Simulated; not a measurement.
**CsH: the effect of functional**

The system is CsH.

```
Cs H
1.0
     0.00000    3.25053    3.25053
     3.25053    0.00000    3.25053
     3.25053    3.25053    0.00000
Cs H
1 1
Direct
  0.00000 0.00000 0.00000
  0.50000 0.50000 0.50000
```

The cell isn't the ideal one: volume scaled by 1.06.

Alike in all runs:

| Item | Value |
| --- | --- |
| Program | unnamed code |
| Task | single point |
| Potentials or basis | built-in PAW |
| k mesh | 7 × 7 × 7 |
| Occupations | fermi-dirac, width 0.05 eV |
| Spin | no spin polarisation |

```csv
functional,cutoff,gap on the mesh (eV),pressure (GPa)
LDA,420 eV (not typed: the program's choice for these potentials),2.29,-1.6
PBEsol,420 eV (not typed: the program's choice for these potentials),2.46,-0.9
r2SCAN,500 eV (not typed: the program's choice for these potentials),?,?
```

Q: What does the run with functional r2SCAN give?

A: gap on the mesh 2.96 eV; pressure -0.5 GPa.

Caveats: odd divisions of the mesh miss points on the zone boundary, where band edges often lie, so the gap on the mesh can be too wide; spin-orbit coupling is left out, which moves the levels of the heavy elements; the PAW data sets come from PBE, with cores solved anew for the run's functional, which leaves a small shift of forces and pressure.

A k mesh can miss the band edges.

Wall times with 2 atoms in the input: LDA single point, 0.75 s; PBEsol single point, 0.81 s; r2SCAN single point, 1.9 s. They ran on 2 threads of Arm Neoverse V2. Launch command: `dft run input.yaml --threads 2 --pin off --max-ram 5632MiB --backend cpu --events-out ev --progress --plain --runs-dir out`. This isn't a like-for-like benchmark. The hosts were shared with other jobs. The program was a development build.
